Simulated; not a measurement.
**TePtSe: band structure with PBEsol**

TePtSe:

```
Pt Te Se
1.0
     3.90767    0.00000    0.00000
    -1.95383    3.38414    0.00000
     0.00000    0.00000    5.34241
Pt Te Se
1 1 1
Direct
  0.33333 0.66667 0.99249
  0.00000 0.00000 0.25261
  0.66667 0.33333 0.75490
```

The cell comes from a database or a generator and needn't be the stable form of this composition.

```json
{"Program": "unnamed code", "Task": "band structure", "Functional": "PBEsol", "Potentials or basis": "built-in PAW", "Cutoff": "420 eV (not typed: the program's choice for these potentials)", "k mesh": "8 × 8 × 5", "Occupations": "fermi-dirac, width 0.05 eV", "Spin": "spin-orbit coupling, no magnetisation", "Path": "[[\"G\", \"M\", \"K\", \"G\", \"A\", \"L\", \"H\", \"A\"], [\"L\", \"M\"], [\"K\", \"H\"]]", "Points for each segment of the path": "14"}
```

* Pressure: -2.3 GPa
* Largest force: 0.140 eV/Å
* Band gap on the k mesh: none (metal or under the smearing width)

Forces in eV/Å, atoms in the order of the input:
```
Pt   0.000  0.000 -0.140
Te   0.000  0.000  0.026
Se   0.000  0.000  0.114
```

Stress tensor (GPa, compression positive):
```
-2.04  0.00  0.00
 0.00 -2.04  0.00
 0.00  0.00 -2.80
```

Levels at the corners of the path, in eV from the Fermi level:
```
point  band 48  band 49  band 50  band 51  band 52  band 53
    Γ    -0.50     0.71     0.71     1.40     1.40     1.50
    M    -3.00    -2.63    -2.63     0.43     0.43     2.20
    K    -1.80    -1.76    -1.65    -0.43    -0.35     0.13
    Γ    -0.50     0.71     0.71     1.40     1.40     1.50
    A    -1.42    -0.91    -0.91     2.12     2.12     2.29
    L    -2.64    -1.13    -1.13     0.87     0.87     1.34
    H    -2.42    -2.35    -2.20     1.47     1.66     2.15
    A    -1.42    -0.91    -0.91     2.12     2.12     2.29
    L    -2.64    -1.13    -1.13     0.87     0.87     1.34
    M    -3.00    -2.63    -2.63     0.43     0.43     2.20
    K    -1.80    -1.76    -1.65    -0.43    -0.35     0.13
    H    -2.42    -2.35    -2.20     1.47     1.66     2.15
```

It took 84 s on 2 threads of Intel(R) Xeon(R) Processor @ 2.50GHz (Skylake/Cascade Lake), on a shared host, peak memory 0.87 GiB.

Caveat: the PAW data sets come from PBE, with cores solved anew for the run's functional, which leaves a small shift of forces and pressure.
